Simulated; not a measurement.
Runs of the program on TiPd. The structure is cubic, space group Pm-3m (No. 221). The conventional cell has a = 3.180 Å, b = 3.180 Å, c = 3.180 Å, α = 90.00°, β = 90.00°, γ = 90.00°. Pd (site symmetry m-3m) is surrounded by 8 Ti at 2.75 Å. Around Ti (site symmetry m-3m) lie 8 Pd at 2.75 Å.

```csv
task,level,k mesh,cutoff (eV),smearing,basis error allowed,gap on the mesh (eV),pressure (GPa)
elastic constants,LDA,6 × 6 × 6,268,fermi-dirac 0.05 eV,0.001 eV/atom,none,(a)
single point,PBE,8 × 8 × 8,253,gaussian 0.017 eV,0.001 eV/atom,none,-0.4
single point,PBE,8 × 8 × 8,253,gaussian 0.015 eV,0.001 eV/atom,none,-0.4
single point,PBE,6 × 6 × 6,217,fermi-dirac 0.06 eV,0.004 eV/atom,none,-0.9
single point,PBE,8 × 8 × 8,253,gaussian 0.025 eV,0.001 eV/atom,none,-0.5
```

Alike in all rows: potentials or basis all-electron LAPW, scalar-relativistic; no spin polarisation; cell as given.

Q: Fill in the values left out.

A: (a) -11.9.

Caveats: the k mesh is thin for a metal, which can move the energy by tens of meV per atom (some runs); a metal's response needs a denser mesh (some runs); the cell is more than 3 GPa from zero pressure, which shifts response properties (some runs); the elastic tensor has a negative eigenvalue, so either the cell is unstable as it stands or the mesh is too thin (some runs).

A k mesh can miss the band edges, and the runs leave out spin-orbit coupling on Pd.

A gap of «none» marks a metal or a gap under the smearing width.

The runs don't all hold the same shells in valence.

Wall time of the runs with 2 atoms in the input: PBE single point (3 runs), 4.3 to 12 s each; LDA elastic-constant run, 60 s. They ran on one thread of Arm Neoverse V1. Launch command: `dft run input.yaml --threads 1 --pin off --max-ram 3072MiB --backend cpu --events-out ev --progress --plain --runs-dir out`. This isn't a like-for-like benchmark. The hosts were shared with other jobs. The program was a development build.
